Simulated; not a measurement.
The system is CrSe2.

```
Se Cr
1.0
     3.52807    0.00000    0.00000
    -1.76403    3.05539    0.00000
     0.00000    0.00000    5.77303
Se Cr
2 1
Direct
  0.33333 0.66667 0.24715
  0.66667 0.33333 0.75285
  0.00000 0.00000 0.00000
```

The cell comes from a database or a generator and needn't be the stable form of this composition.

- Program: an electronic-structure code
- Task: single point
- Functional: PBE
- Potentials or basis: built-in PAW
- Cutoff: 420 eV (not typed: the program's choice for these potentials)
- k mesh: 9 × 9 × 5
- Occupations: fermi-dirac, width 0.05 eV
- Spin: collinear spin, ferromagnetic start
- Starting moments: [0.0, 0.0, 3.0] μB

On this cell: pressure 0.4 GPa; largest force 0.107 eV/Å; net moment 2.19 μB per cell; site moments Se -0.17; Cr +2.41 μB; band gap on the k mesh none (metal or under the smearing width).

The same run follows on a disturbed copy (atoms moved at random, drawn with an rms of 0.05 Å):

```
Se Cr
1.0
     3.52807    0.00000    0.00000
    -1.76403    3.05539    0.00000
     0.00000    0.00000    5.77303
Se Cr
2 1
Cartesian
  -0.0168 2.0478 1.4115
  1.8244 0.9730 4.3613
  -0.0118 -0.0361 0.0243
```

Problem. What does the disturbed cell give?

Solution. The energy (extrapolated to zero smearing) moves by +8.5 meV/atom; pressure 1.2 GPa; largest force 0.464 eV/Å; net moment 2.19 μB per cell; site moments Se -0.16, -0.17; Cr +2.37 μB; band gap on the k mesh none (metal or under the smearing width).

Forces on the atoms (eV/Å):
```
Se   0.143 -0.224  0.380
Se  -0.305  0.134 -0.179
Cr   0.162  0.090 -0.201
```

Stress tensor (GPa, compression positive):
```
 1.31 -0.67  1.57
-0.67  0.16 -1.24
 1.57 -1.24  2.16
```

Caveats: a cell with one magnetic atom can't hold antiferromagnetic order, which such compounds often take; this functional lacks dispersion, which binds the layers, so the pressure and a relaxed spacing across them are unreliable (some runs).

Of two timed runs behind this (PBE single point; inputs of 3 atoms), the shorter took 27 s of wall time and the longer 2.8 min, on one thread of Intel Xeon at 2.3 GHz. Launch command: `dft run input.yaml --threads 1 --pin off --max-ram 3584MiB --backend cpu --events-out ev --progress --plain --runs-dir out`. The hosts were shared, and the program was a development build.
